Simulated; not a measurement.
# CrB2 (P6/mmm) in the unnamed code: further runs, part 2 of 2

The unnamed code. Earlier steps stand in the parts before.

### Step 10. Band structure, PBE, collinear spin, ferromagnetic start

The input, input.yaml:

```yaml
crystal:
  lattice:
    - [2.97, 0.0, 0.0]
    - [-1.485, 2.5720954492, 0.0]
    - [0.0, 0.0, 3.07]
  atoms:
    - { symbol: Cr, position: [0.0, 0.0, 0.0], spin: 3.0 }
    - { symbol: B, position: [0.6666666667, 0.3333333333, 0.5] }
    - { symbol: B, position: [0.3333333333, 0.6666666667, 0.5] }
hamiltonian:
  xc: pbe
  pseudopotentials: { kind: paw, source: jth }
magnetization:
  spin_polarized: true
kpoints:
  mp_grid: { grid: [10, 10, 9] }
  band_path:
    path:
      - [[0.0, 0.0, 0.0], [0.5, 0.0, 0.0], [0.3333333333, 0.3333333333, 0.0], [0.0, 0.0, 0.0], [0.0, 0.0, 0.5], [0.5, 0.0, 0.5], [0.3333333333, 0.3333333333, 0.5], [0.0, 0.0, 0.5]]
      - [[0.5, 0.0, 0.5], [0.5, 0.0, 0.0]]
      - [[0.3333333333, 0.3333333333, 0.0], [0.3333333333, 0.3333333333, 0.5]]
    npoints: 14
scf:
  occupations: { method: fermi_dirac, width: 0.05 }
  n_extra_bands: 7
output:
  forces: true
  stress: true
  eigenvalues: true
  fatbands: false
  write_density: true
  write_potential: true
  elf: true
  volumetric_format: npy
```

Potentials or basis: JTH PAW.

Launch:

```console
$ dft run input.yaml --threads 2 --pin off --max-ram 5632MiB --backend cpu --events-out ev --progress --plain --runs-dir out
```

Output:

```text
Warning: the checks of this Cr dataset prove no rule for summing its radial tables, as where they were carried onto another mesh than they were made on, and Gregory's rule is taken, under which a leading mesh point left out moves its sums only by what lay on the interval it spanned. That does not make them correct, and they differ from Quantum ESPRESSO's on this file; a re-export a fraction of a mesh step off can move them. hamiltonian.pseudopotentials.radial_quadrature: simpson_from_first_knot sums it by `pw.x`'s rule; on a PAW file no value gives `pw.x`'s numbers. What more to know: hamiltonian.pseudopotentials.radial_quadrature, in the input reference
Warning: the checks of this B dataset prove no rule for summing its radial tables, as where they were carried onto another mesh than they were made on, and Gregory's rule is taken, under which a leading mesh point left out moves its sums only by what lay on the interval it spanned. That does not make them correct, and they differ from Quantum ESPRESSO's on this file; a re-export a fraction of a mesh step off can move them. hamiltonian.pseudopotentials.radial_quadrature: simpson_from_first_knot sums it by `pw.x`'s rule; on a PAW file no value gives `pw.x`'s numbers. What more to know: hamiltonian.pseudopotentials.radial_quadrature, in the input reference
Warning: RAYON_NUM_THREADS=2 ignored (pool sized by the plan → 2); use --threads N
scf.n_extra_bands = 7 over 10 filled bands (N_el = 20.0): the run solves 17 bands
Engine: dft, x86_64-unknown-linux-gnu
Pseudopotentials: kind: paw
Pseudopotential: Cr, paw, valence charge 14, recommended cutoff 1230 eV (normal), Cr.paw
Pseudopotential: B, paw, valence charge 3, recommended cutoff 630 eV (normal), B.paw
Functional definition: PBE
  parameter kappa = 0.804
  parameter beta = 0.06672455060314922
  exchange = pbe_x(kappa = kappa, mu = beta*pi^2/3)
  correlation = pbe_c(beta = beta)
Crystal: 3 atoms, lattice volume = 23.452 Å³
Basis set: ecut = 1230 eV, 2291 PW (Γ), exchange–correlation on 72×72×72 points (8 copies of the dense FFT grid, shifted against one another)
Bands: 17, of which v1, the nominal top of the filled ones, is band 10 counted from 1 (9 counted from 0)
Symmetry: 24 space group operations
Space group: P6/mmm (ITA 191), of the structure as read, at distance tolerance 2.9e-5 Å
Magnetic group: BNS 191.233 (UNI 1463), of the structure as read, at distance tolerance 2.9e-5 Å
k-points: 70 of 900
Non-local potential: Cr, projectors of the file, l = 0: 2, l = 1: 2, l = 2: 2
Non-local potential: B, projectors of the file, l = 0: 2, l = 1: 2
PAW form: soft (Blöchl's): semilocal exchange-correlation on the pseudo side does not see the compensation charge
PAW one-centre angular grid: Cr, 590 points (default); XC on 64 Gauss nodes
PAW one-centre angular grid: B, 110 points (default); XC on 64 Gauss nodes
Initial density: superposition of atomic densities (chi_scale 0.1, normalization cell)
[... 26 lines left out ...]
SCF iter   3: F=—  HF=-3690.110887 eV  |F-HF|=—  |Δ(HF+E_count)|=   5.98e-4  Δρ=1.58e-3 (↑8.19e-4 ↓1.58e-3)  dr2=2.97e-4  dr2_m=2.86e-4  M=1.293 μB ∫|m|=1.399 μB  ethr=5.00e-6  ⟨swp⟩=1.1  Hψ=7425  notcnv=0
SCF iter   4: F=—  HF=-3690.111240 eV  |F-HF|=—  |Δ(HF+E_count)|=   3.53e-4  Δρ=1.88e-5 (↑1.88e-5 ↓6.79e-6)  dr2=1.03e-7  dr2_m=1.63e-8  M=1.240 μB ∫|m|=1.328 μB  ethr=5.00e-10  ⟨swp⟩=2.2  Hψ=6777  notcnv=0
an SCF towards the filling of the open d shells in which the orbitals that avoid the neighbouring atoms hold both spins ahead of the others, with the run's symmetry operations kept, reached no lower state that the run goes on to. This is no proof of a minimum
NSCF: frozen V_eff on 129 k-points
SCF converged after 12 iterations
Magnetization: 1.2401 μB (10.6200 up, 9.3800 down)
Absolute magnetization: 1.3281 μB (∫|ρ↑−ρ↓|, with the PAW one-centre terms)
Spin contamination: 0.0170 ħ² per cell (⟨S²⟩ above its minimum at these occupations)
Per-site moments (μB) at R_I (Å): [(1.1741099612808117, 0.9493349419585858), (-0.012324096671294178, 0.7073262485354702), (-0.012324096671294109, 0.7073262485354702)]
Free energy (F): -3690.111240 eV
Harris-Foulkes:  -3690.111240 eV  (|F-HF|=9.69e-10)
Internal energy: -3690.094896 eV  (E = F + TS)
E sigma→0 (E₀):  -3690.103068 eV
Entropy (-TS):   -0.016344 eV (-5.448 meV/atom)
Fermi energy:    16.833423 eV
--- Per-component energies (eV) ---
  E_band       = -131.885933
  E_kinetic    = 500.356203
  E_local      = -1418.776966  (includes V_loc(G=0)·N_el)
  E_nonlocal   = -5.272364
  E_hartree    = 555.094313
  E_xc         = -186.759909
  E_vxc        = -240.043795  (∫ρ·V_xc dr)
  E_paw        = -1279.382419  (= ΣΔE_a)
  E_vpaw       = -78.336370  (= ΣTr[D̂ρ^β])
  E_aug_tail   = -0.000023  (compensation charges beyond the density's cutoff)
  E_ewald      = -1855.353730
  E_smearing   = -0.016344  (= −TS)
  E_closure    = -0.000000  (closes the sum)
  Σ components = -3690.111240   (vs F -3690.111240, Δ=0.00e0)
--- Forces (eV/Å), atoms counted from 1 ---
  atom   1  Cr    -0.00000000    -0.00000000     0.00000000
  atom   2  B     -0.00000000    -0.00000000     0.00000000
  atom   3  B      0.00000000     0.00000000    -0.00000000
  max |Σ_I F_I| component: 9.25e-17 eV/Å
--- Stress (GPa, compression-positive) ---
       -3.300406       0.000000      -0.000000
        0.000000      -3.300406      -0.000000
       -0.000000      -0.000000      -6.366766
  P = ⅓ Tr σ = -4.3225 GPa (-43.225 kbar)
--- Band table (eV; the first three rows and the last of 140) ---
  k-point 0 ↑: bands = ["-55.8546", "-27.2313", "-27.0851", "-27.0851", "2.0275", "12.9980", "12.9980", "13.1130", "14.0956", "16.4040", "16.4040", "18.9137", "18.9137", "22.1386", "22.1386", "24.1214", "24.6587"]
  k-point 1 ↑: bands = ["-55.8538", "-27.2425", "-27.0842", "-27.0842", "2.2043", "12.1759", "13.1321", "13.1321", "14.6523", "16.1525", "16.1525", "18.6771", "18.6771", "22.6070", "22.6070", "24.0312", "25.4028"]
  k-point 2 ↑: bands = ["-55.8518", "-27.2709", "-27.0818", "-27.0818", "2.7102", "10.6390", "13.5265", "13.5265", "15.2906", "15.6242", "15.6242", "18.0289", "18.0289", "23.7448", "23.7448", "23.8227", "27.1750"]
  k-point 69 ↓: bands = ["-54.4965", "-25.9727", "-25.9396", "-25.8490", "7.2004", "8.2259", "10.2116", "12.4923", "12.9358", "18.4416", "19.0492", "19.4003", "19.8502", "20.4546", "22.7254", "27.7385", "28.0175"]
```

bands.tsv:

```text
# k_distance	band_0_up	band_1_up	band_2_up	band_3_up	band_4_up	band_5_up	band_6_up	band_7_up	band_8_up	band_9_up	band_10_up	band_11_up	band_12_up	band_13_up	band_14_up	band_15_up	band_16_up	band_0_dn	band_1_dn	band_2_dn	band_3_dn	band_4_dn	band_5_dn	band_6_dn	band_7_dn	band_8_dn	band_9_dn	band_10_dn	band_11_dn	band_12_dn	band_13_dn	band_14_dn	band_15_dn	band_16_dn
[... 149 lines left out ...]
9.743889	-72.659792	-44.125068	-44.023925	-44.023925	-9.194549	-9.194549	-6.728833	-4.431749	-4.431749	-0.321264	1.956872	1.956872	2.032781	2.032781	5.156699	11.788624	11.788624	-71.329333	-42.791138	-42.791138	-42.684630	-9.111949	-9.111949	-6.661708	-4.113118	-4.113118	1.620487	2.780479	2.780479	2.909926	2.909926	5.538962	11.749087	11.749087
```

rho_z.tsv:

```text
# z_ang	rho[e/angstrom^3]	rho_spin[e/angstrom^3]
# format = dft-planar-average/11
# lattice	2.970000000	0.000000000	0.000000000
# lattice	-1.485000000	2.572095449	0.000000000
# lattice	0.000000000	0.000000000	3.070000000
# sites	3
# site	24	0.000000000	0.000000000	0.000000000
# site	5	1.485000000	0.857365150	1.535000000
# site	5	0.000000000	1.714730299	1.535000000
0.000000	1.880277e0	1.848128e-1
0.085278	1.835297e0	1.749308e-1
0.170556	1.707304e0	1.502573e-1
0.255833	1.515234e0	1.216759e-1
0.341111	1.285970e0	9.795042e-2
0.426389	1.049441e0	8.106600e-2
[... 28 lines left out ...]
2.899444	1.707304e0	1.502573e-1
2.984722	1.835297e0	1.749308e-1
```

Wall time 29 s (2 threads of Intel Xeon at 2.70GHz, shared host); peak memory 0.83 GiB.

What came out:

| Item | Value |
| --- | --- |
| Free energy | -3690.1112 eV |
| Pressure | -4.3 GPa |
| Band gap on the k mesh | none (metal or under the smearing width) |
| Net moment | 1.24 μB per cell |
| Absolute moment | 1.33 μB per cell |
| Site moments | Cr +1.17; B -0.01 μB |

Stress tensor (GPa, compression positive):
```
-3.30  0.00  0.00
 0.00 -3.30  0.00
 0.00  0.00 -6.37
```

Levels at the corners of the path, in eV from the Fermi level:
Spin up:
```tsv
point	band 7	band 8	band 9	band 10	band 11	band 12	band 13	band 14	band 15	band 16
Γ	-3.84	-3.72	-2.74	-0.43	-0.43	2.08	2.08	5.31	5.31	7.29
M	-4.06	-4.02	-3.79	-0.80	-0.05	0.41	3.44	5.71	7.17	7.50
K	-8.53	-2.92	-2.92	-0.65	-0.65	-0.58	5.61	5.61	9.29	9.29
Γ	-3.84	-3.72	-2.74	-0.43	-0.43	2.08	2.08	5.31	5.31	7.29
A	-2.00	-2.00	-1.69	-1.69	-0.90	-0.90	-0.67	6.63	9.35	9.35
L	-5.58	-5.06	-4.39	-0.28	0.08	2.23	2.57	3.24	5.40	10.43
H	-6.73	-4.43	-4.43	-0.32	1.96	1.96	2.03	2.03	5.16	11.79
A	-2.00	-2.00	-1.69	-1.69	-0.90	-0.90	-0.67	6.63	9.35	9.35
L	-5.58	-5.06	-4.39	-0.28	0.08	2.23	2.57	3.24	5.40	10.43
M	-4.06	-4.02	-3.79	-0.80	-0.05	0.41	3.44	5.71	7.17	7.50
K	-8.53	-2.92	-2.92	-0.65	-0.65	-0.58	5.61	5.61	9.29	9.29
H	-6.73	-4.43	-4.43	-0.32	1.96	1.96	2.03	2.03	5.16	11.79
```
Spin down:
| point | band 5 | band 6 | band 7 | band 8 | band 9 | band 10 | band 11 | band 12 | band 13 | band 14 |
| --- | --- | --- | --- | --- | --- | --- | --- | --- | --- | --- |
| Γ | -14.75 | -3.39 | -3.39 | -2.72 | -2.47 | 0.42 | 0.42 | 2.76 | 2.76 | 5.36 |
| M | -10.36 | -10.27 | -4.02 | -3.67 | -2.81 | 0.01 | 1.16 | 1.93 | 3.42 | 6.15 |
| K | -9.25 | -9.25 | -8.31 | -2.43 | -2.43 | 0.34 | 0.34 | 1.03 | 5.94 | 5.94 |
| Γ | -14.75 | -3.39 | -3.39 | -2.72 | -2.47 | 0.42 | 0.42 | 2.76 | 2.76 | 5.36 |
| A | -12.53 | -8.90 | -1.35 | -1.35 | -0.94 | -0.94 | -0.64 | -0.64 | 1.11 | 6.56 |
| L | -10.28 | -8.39 | -5.38 | -4.58 | -4.33 | 1.31 | 1.64 | 3.00 | 3.20 | 4.07 |
| H | -9.11 | -9.11 | -6.66 | -4.11 | -4.11 | 1.62 | 2.78 | 2.78 | 2.91 | 2.91 |
| A | -12.53 | -8.90 | -1.35 | -1.35 | -0.94 | -0.94 | -0.64 | -0.64 | 1.11 | 6.56 |
| L | -10.28 | -8.39 | -5.38 | -4.58 | -4.33 | 1.31 | 1.64 | 3.00 | 3.20 | 4.07 |
| M | -10.36 | -10.27 | -4.02 | -3.67 | -2.81 | 0.01 | 1.16 | 1.93 | 3.42 | 6.15 |
| K | -9.25 | -9.25 | -8.31 | -2.43 | -2.43 | 0.34 | 0.34 | 1.03 | 5.94 | 5.94 |
| H | -9.11 | -9.11 | -6.66 | -4.11 | -4.11 | 1.62 | 2.78 | 2.78 | 2.91 | 2.91 |

Caveat: a cell with one magnetic atom can't hold antiferromagnetic order, which such compounds often take.
